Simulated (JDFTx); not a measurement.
# Ac (Fm-3m) in JDFTx: convergence with k mesh

Aim: find how far k mesh must go before the results for Ac settle, at PBEsol. This setting moves, with any that are tied to it; all else stays.

All numbers are computed with JDFTx 1.7.0 (patched build); they aren't measurements. Logs are shortened: lines on timing, memory, paths and dates and some standing lists are left out, and cuts for length are marked. The log counts tension as positive stress, the text compression.

**1. The crystal as given**

Symmetry: Fm-3m, No. 225, cubic system. Conventional cell: a = 5.311 Å, b = 5.311 Å, c = 5.311 Å, α = 90.00°, β = 90.00°, γ = 90.00°. Ac (site symmetry m-3m) is surrounded by 12 Ac at 3.76 Å.

**2. With k mesh 1 × 1 × 1**

Ac.in reads:

```
include Ac.lattice
coords-type Lattice
include Ac.ionpos

ion-species pseudo/Ac.upf
elec-cutoff 57
elec-ex-corr gga-PBEsol
kpoint-folding 1 1 1
elec-smearing MP1 0.0018374661
elec-n-bands 21
electronic-SCF nIterations 100 energyDiffThreshold 1e-09
electronic-minimize nIterations 30 energyDiffThreshold 1e-7
converge-empty-states yes
forces-output-coords Cartesian

dump-name run.$VAR
dump End Ecomponents EigStats BandEigs Kpoints Forces Stress
```

Ac.lattice reads:

```
lattice \
    0.0000000000     5.0181677239     5.0181677239 \
    5.0181677239     0.0000000000     5.0181677239 \
    5.0181677239     5.0181677239     0.0000000000
```

Ac.ionpos reads:

```
ion Ac     0.0000000000     0.0000000000     0.0000000000 1
```

Potentials or basis: unnamed-code-NC-SR-PBEsol with smoothed tails.

Launch:

```bash
jdftx -c 1 -i Ac.in -o Ac.out
```

Log:

```text
[... set-up lines left out ...]
LCAOMinimize: Iter:   0  F: -379.3830338133957412  |grad|_K:  2.008e-03  alpha:  1.000e+00
	FillingsUpdate:  mu: +0.685394025  nElectrons: 29.000000
LCAOMinimize: Iter:   1  F: -379.3838371509053218  |grad|_K:  8.077e-05  alpha:  8.958e-01  linmin:  1.393e-01  cgtest: -6.978e-01
	FillingsUpdate:  mu: +0.685381038  nElectrons: 29.000000
LCAOMinimize: Iter:   2  F: -379.3838377107167616  |grad|_K:  6.148e-05  alpha:  8.484e-01  linmin:  7.000e-05  cgtest:  7.724e-01
LCAOMinimize: Encountered beta<0, resetting CG.
	FillingsUpdate:  mu: +0.685405025  nElectrons: 29.000000
LCAOMinimize: Iter:   3  F: -379.3838384296349773  |grad|_K:  9.618e-07  alpha:  8.627e-01  linmin: -1.922e-03  cgtest:  4.960e-02
LCAOMinimize: Encountered beta<0, resetting CG.
LCAOMinimize: Converged (|Delta F|<1.000000e-06 for 2 iters).

-------- Electronic minimization -----------
Will mix electronic density at each iteration.
	FillingsUpdate:  mu: +0.685405025  nElectrons: 29.000000
	FillingsUpdate:  mu: +0.678683621  nElectrons: 29.000000
SCF: Cycle:  0   F: -379.395144378046837   dF: -1.131e-02   |Residual|: 3.630e-02   |deigs|: 9.789e-02
	FillingsUpdate:  mu: +0.677314017  nElectrons: 29.000000
SCF: Cycle:  1   F: -379.396079309278377   dF: -9.349e-04   |Residual|: 1.322e-02   |deigs|: 1.962e-02
	FillingsUpdate:  mu: +0.676274557  nElectrons: 29.000000
SCF: Cycle:  2   F: -379.396253668059728   dF: -1.744e-04   |Residual|: 4.423e-03   |deigs|: 1.153e-02
	FillingsUpdate:  mu: +0.675802440  nElectrons: 29.000000
SCF: Cycle:  3   F: -379.396261947482969   dF: -8.279e-06   |Residual|: 8.615e-04   |deigs|: 2.796e-03
	FillingsUpdate:  mu: +0.675772308  nElectrons: 29.000000
SCF: Cycle:  4   F: -379.396263210418340   dF: -1.263e-06   |Residual|: 4.072e-04   |deigs|: 1.366e-03
	FillingsUpdate:  mu: +0.675747618  nElectrons: 29.000000
SCF: Cycle:  5   F: -379.396263716333181   dF: -5.059e-07   |Residual|: 7.804e-05   |deigs|: 9.233e-04
	FillingsUpdate:  mu: +0.675742553  nElectrons: 29.000000
SCF: Cycle:  6   F: -379.396264190392401   dF: -4.741e-07   |Residual|: 1.701e-04   |deigs|: 1.072e-03
	FillingsUpdate:  mu: +0.675743163  nElectrons: 29.000000
SCF: Cycle:  7   F: -379.396264300600023   dF: -1.102e-07   |Residual|: 1.960e-04   |deigs|: 2.331e-04
	FillingsUpdate:  mu: +0.675742136  nElectrons: 29.000000
SCF: Cycle:  8   F: -379.396264341420817   dF: -4.082e-08   |Residual|: 2.117e-04   |deigs|: 1.141e-04
	FillingsUpdate:  mu: +0.675740491  nElectrons: 29.000000
SCF: Cycle:  9   F: -379.396264378048954   dF: -3.663e-08   |Residual|: 2.092e-04   |deigs|: 1.242e-04
	FillingsUpdate:  mu: +0.675736901  nElectrons: 29.000000
SCF: Cycle: 10   F: -379.396264385123629   dF: -7.075e-09   |Residual|: 1.855e-04   |deigs|: 3.079e-05
	FillingsUpdate:  mu: +0.675738714  nElectrons: 29.000000
SCF: Cycle: 11   F: -379.396264394800312   dF: -9.677e-09   |Residual|: 1.495e-04   |deigs|: 2.548e-05
	FillingsUpdate:  mu: +0.675739375  nElectrons: 29.000000
SCF: Cycle: 12   F: -379.396264397241794   dF: -2.441e-09   |Residual|: 1.290e-04   |deigs|: 8.374e-06
	FillingsUpdate:  mu: +0.675740233  nElectrons: 29.000000
SCF: Cycle: 13   F: -379.396264399509732   dF: -2.268e-09   |Residual|: 8.907e-05   |deigs|: 9.821e-06
	FillingsUpdate:  mu: +0.675740194  nElectrons: 29.000000
SCF: Cycle: 14   F: -379.396264400025757   dF: -5.160e-10   |Residual|: 5.660e-05   |deigs|: 2.583e-06
	FillingsUpdate:  mu: +0.675740306  nElectrons: 29.000000
SCF: Cycle: 15   F: -379.396264400588336   dF: -5.626e-10   |Residual|: 2.284e-05   |deigs|: 4.946e-06
SCF: Converged (|Delta E|<1.000000e-09 for 2 iters).

Setting wave functions to eigenvectors of Hamiltonian
Converging empty states (this may take a while):
EmptyStates: None of the convergence criteria satisfied.
|deigs|: 4.330e-03

# Stress tensor in Cartesian coordinates [Eh/a0^3]:
[  -0.00258178            0            0  ]
[            0  -0.00258178            0  ]
[            0            0  -0.00258178  ]

# Ionic positions in lattice coordinates:
ion Ac   0.000000000000000   0.000000000000000   0.000000000000000 1

# Forces in Cartesian coordinates:
force Ac  -0.000000000000000  -0.000000000000000  -0.000000000000000 1

# Energy components:
   Eewald =     -192.0954627505459769
       EH =      122.7852862084326517
     Eloc =     -392.4423881333621011
      Enl =        2.3397006717772997
      Exc =      -48.6477627049398009
 Exc_core =       19.5853777560742195
       KE =      109.0805747834822910
-------------------------------------
     Etot =     -379.3946741690814406
       TS =        0.0015902315068679
-------------------------------------
        F =     -379.3962644005883362

IonicMinimize: Iter:   0  F: -379.396264400588336  |grad|_K:  0.000e+00
IonicMinimize: Converged (|grad|_K<1.000000e-04).

#--- Lowdin population analysis ---
# oxidation-state Ac +0.007

Dumping 'run.eigStats' ...
	eMin: -8.758949 at state 0 ( [ +0.000000 +0.000000 +0.000000 ] spin 0 )
	HOMO: +0.450868 at state 0 ( [ +0.000000 +0.000000 +0.000000 ] spin 0 )
	mu  : +0.675741
	LUMO: +0.677346 at state 0 ( [ +0.000000 +0.000000 +0.000000 ] spin 0 )
	eMax: +0.784095 at state 0 ( [ +0.000000 +0.000000 +0.000000 ] spin 0 )
	HOMO-LUMO gap: +0.226478
	Optical gap  : +0.226478 at state 0 ( [ +0.000000 +0.000000 +0.000000 ] spin 0 )
WARNING: the last solve of the electrons (or of bands or displaced states from it) ended unconverged.
Done!
[note: the HOMO, LUMO and gaps printed at the end count levels as full or empty at half filling, so they show a gap where a level is partly filled]
[note: mu as printed may lie anywhere between the filled and the empty levels]
```

Run time: 8.5 s. Hardware: 1 thread of Arm Neoverse V2, shared host; peak memory 0.08 GiB.

Results:

- Free energy: -10323.8983 eV
- Pressure: 76.0 GPa

**3. With k mesh 3 × 3 × 3**

Edit Ac.in of step 2 so:

```diff
@@ -7,3 +7,3 @@
 elec-ex-corr gga-PBEsol
-kpoint-folding 1 1 1
+kpoint-folding 3 3 3
 elec-smearing MP1 0.0018374661
```

Ac.lattice is that of step 2.

Ac.ionpos is that of step 2.

Potentials or basis: unnamed-code-NC-SR-PBEsol with smoothed tails.

Launch:

```bash
jdftx -c 1 -i Ac.in -o Ac.out
```

Run time: 35 s. Hardware: 1 thread of Arm Neoverse V2, shared host; peak memory 0.09 GiB.

What came out:

| Quantity | Value |
| --- | --- |
| Free energy | -10326.5219 eV |
| Pressure | 0.3 GPa |
| Band gap on the k mesh | none (metal or under the smearing width) |

**4. With k mesh 4 × 4 × 4**

Edit Ac.in of step 3 so:

```diff
@@ -7,3 +7,3 @@
 elec-ex-corr gga-PBEsol
-kpoint-folding 3 3 3
+kpoint-folding 4 4 4
 elec-smearing MP1 0.0018374661
```

Ac.lattice is that of step 3.

Ac.ionpos is that of step 3.

Launch:

```bash
jdftx -c 1 -i Ac.in -o Ac.out
```

Wall time 80 s (1 thread of Arm Neoverse V2, shared host); peak memory 0.1 GiB.

Results:

```yaml
Free_energy: -10326.1027 eV
Pressure: 4.3 GPa
Band_gap_on_the_k_mesh: none (metal or under the smearing width)
```

**5. With k mesh 6 × 6 × 6**

Edit Ac.in of step 4 so:

```diff
@@ -7,3 +7,3 @@
 elec-ex-corr gga-PBEsol
-kpoint-folding 4 4 4
+kpoint-folding 6 6 6
 elec-smearing MP1 0.0018374661
```

Ac.lattice is that of step 4.

Ac.ionpos is that of step 4.

Launch:

```bash
jdftx -c 1 -i Ac.in -o Ac.out
```

Run time: 2.4 min. Hardware: 1 thread of Arm Neoverse V2, shared host; peak memory 0.12 GiB.

Results:

- Free energy: -10326.2267 eV
- Pressure: 4.7 GPa
- Band gap on the k mesh: none (metal or under the smearing width)

**6. With k mesh 7 × 7 × 7**

Edit Ac.in of step 5 so:

```diff
@@ -7,3 +7,3 @@
 elec-ex-corr gga-PBEsol
-kpoint-folding 6 6 6
+kpoint-folding 7 7 7
 elec-smearing MP1 0.0018374661
```

Ac.lattice is that of step 5.

Ac.ionpos is that of step 5.

Potentials or basis: unnamed-code-NC-SR-PBEsol with smoothed tails.

Launch:

```bash
jdftx -c 1 -i Ac.in -o Ac.out
```

Wall time 2.8 min (1 thread of Arm Neoverse V2, shared host); peak memory 0.14 GiB.

It converged, with:

```yaml
Free_energy: -10326.2726 eV
Pressure: 3.1 GPa
Band_gap_on_the_k_mesh: none (metal or under the smearing width)
```

**7. With k mesh 9 × 9 × 9**

Edit Ac.in of step 6 so:

```diff
@@ -7,3 +7,3 @@
 elec-ex-corr gga-PBEsol
-kpoint-folding 7 7 7
+kpoint-folding 9 9 9
 elec-smearing MP1 0.0018374661
```

Ac.lattice is that of step 6.

Ac.ionpos is that of step 6.

Launch:

```bash
jdftx -c 1 -i Ac.in -o Ac.out
```

Run time: 5.5 min. Hardware: 1 thread of Arm Neoverse V2, shared host; peak memory 0.22 GiB.

It converged, with:

- Free energy: -10326.2214 eV
- Pressure: 3.7 GPa
- Band gap on the k mesh: none (metal or under the smearing width)

**8. With k mesh 11 × 11 × 11**

Edit Ac.in of step 7 so:

```diff
@@ -7,3 +7,3 @@
 elec-ex-corr gga-PBEsol
-kpoint-folding 9 9 9
+kpoint-folding 11 11 11
 elec-smearing MP1 0.0018374661
```

Ac.lattice is that of step 7.

Ac.ionpos is that of step 7.

Launch:

```bash
jdftx -c 1 -i Ac.in -o Ac.out
```

It took 8.7 min on 1 thread of Arm Neoverse V2, shared host; peak memory 0.31 GiB.

Results (log left out):

```yaml
Free_energy: -10326.2225 eV
Pressure: 4.1 GPa
Band_gap_on_the_k_mesh: none (metal or under the smearing width)
```

**9. Result**

```tsv
k mesh	energy less the tightest run, at zero smearing (meV/atom)	pressure (GPa)	SCF cycles	CPU time (s)	peak memory (GiB)
1 × 1 × 1	2324.21	75.96	16	8.5	0.08
3 × 3 × 3	-299.37	0.25	23	34	0.09
4 × 4 × 4	119.83	4.31	31	80	0.1
6 × 6 × 6	-4.22	4.67	28	150	0.12
7 × 7 × 7	-50.09	3.11	25	170	0.14
9 × 9 × 9	1.13	3.72	30	330	0.22
11 × 11 × 11	0.00	4.06	29	520	0.31
```

Not settled before the last step: the energy (to 1 meV/atom), the pressure (to 0.1 GPa). Meshes of other sizes hit other points, so gaps and Fermi surfaces needn't settle smoothly. The tightest run that finished is the yardstick and may itself not be fully converged.

Caveats: the empty levels aren't tightly converged; spin-orbit coupling is left out, which moves the levels of the heavy elements.
